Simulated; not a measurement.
Crystal: NbP.

```xyz
4
Lattice="-1.6749 1.6749 5.7401 1.6749 -1.6749 5.7401 1.6749 1.6749 -5.7401" Properties=species:S:1:pos:R:3 pbc="T T T"
Nb    1.6749    0.0000    2.8687
Nb    0.0000    0.0000    5.7387
P     0.0000    1.6749    3.8200
P     0.0000    0.0000    0.9500
```

The cell is a database's computed one.

Base run:

* Program: an electronic-structure code
* Functional: LDA
* Potentials or basis: all-electron LAPW, scalar-relativistic
* Cutoff: 207 eV
* Density cutoff: 830 eV
* Basis error allowed: 0.002 eV/atom
* k mesh: 11 × 11 × 11
* Occupations: fermi-dirac, width 0.05 eV
* Spin: no spin polarisation

Its results: pressure -9.3 GPa; largest force 0.015 eV/Å.

The run is repeated on the same cell with these changes: functional from LDA to r2SCAN. What comes out?

Pressure -1.7 GPa; largest force 0.003 eV/Å.

Not every run made on this cell is shown here.

Wall-clock times with 4 atoms in the input: LDA band structure, 71 s; r2SCAN band structure, 74 s. They ran on 2 threads of Arm Neoverse V2. Each time covers all that its run computed. The hosts were shared, and the program was a development build.
